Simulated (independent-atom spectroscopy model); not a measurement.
Simulated without chemical shifts from Dirac-Slater cross sections, dipole angular factors and TPP-2M paths; analyser transmission is flat. The TPP-2M gap parameter is set to 0, which shortens the paths if the solid is an insulator. Listed are full shells bound by more than 14 eV, with kinetic energy above 150 eV and area above 1 % of the strongest (a doublet is listed only if both partners pass the cuts on binding and kinetic energy, and then whole if its stronger partner passes 1 %); Auger lines and the 2s levels of N, O and F are left out, and shallow levels are bands in real solids. Conditions: photon energy 1486.7 eV, 45° between source and analyser; density 4.736 g/cm³.

Problem. Which composition gives this spectrum?

```csv
binding energy (eV),relative intensity
27.0,5.7
30.8,6.2
32.6,3.2
56.4,3.1
69.0,58.0
70.0,39.7
182.0,100.0
189.0,51.8
202.3,38.1
205.0,26.1
257.0,42.0
360.6,37.4
376.1,19.0
466.6,13.3
```

In this model the signal per atom, relative to the largest, is 0.656 for the peak at 182.0, 1.00 for the peak at 202.3.

A. NbBr₅
B. NbBr₄
C. Nb₂Br₃
D. Nb₃Br₈

Solution. B. Assignments: 27.0 Br 4s, 30.8 Nb 4p3/2, 32.6 Nb 4p1/2, 56.4 Nb 4s, 69.0 Br 3d5/2, 70.0 Br 3d3/2, 182.0 Br 3p3/2, 189.0 Br 3p1/2, 202.3 Nb 3d5/2, 205.0 Nb 3d3/2, 257.0 Br 3s, 360.6 Nb 3p3/2, 376.1 Nb 3p1/2, 466.6 Nb 3s. Intensity over signal per atom gives Br 100.0/0.656 ≈ 150, Nb 38.1/1.00 ≈ 38, in the ratio 4 : 1.
